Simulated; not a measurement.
# What moves the pressure of Hf?

```
CELL_PARAMETERS angstrom
0.00000 2.22000 2.22000
2.22000 0.00000 2.22000
2.22000 2.22000 0.00000
ATOMIC_POSITIONS crystal
Hf 0.00000 0.00000 0.00000
```

The cell is COD entry 1534929, as deposited and not checked against the literature; nothing was relaxed.

The calculation used DFT, PBE, all-electron LAPW, scalar-relativistic.

Sampling and basis: a Γ-centred 16×16×16 k mesh, Fermi–Dirac smearing of 0.03 eV, basis error target 0.25 meV/atom, no spin polarisation.

Spin–orbit coupling is off unless a change turns it on.

In this reference run the pressure is 3.2 GPa (positive in compression). Each change below is made alone, on the same k mesh, with fractional coordinates held unless an atom is moved; x, y and z are the Cartesian axes.

Problem. Order the changes by the shift of the pressure, most negative first.
A. volume scaled by 1.02
B. functional lda
C. z strained by -1.5 % at fixed volume
D. volume scaled by 0.98
E. functional r2scan
F. no relativity

Solution. B (-8.9 GPa), A (-2.1 GPa), E (-0.4 GPa), C (0.0 GPa), D (+2.3 GPa), F (+3.6 GPa).

Cost: 7 timed runs behind this took 22 to 45 s of wall time each (median 25 s), on one thread of Arm Neoverse V1 (where recorded). Some hosts were shared, so the times are rough. The program was a development build.
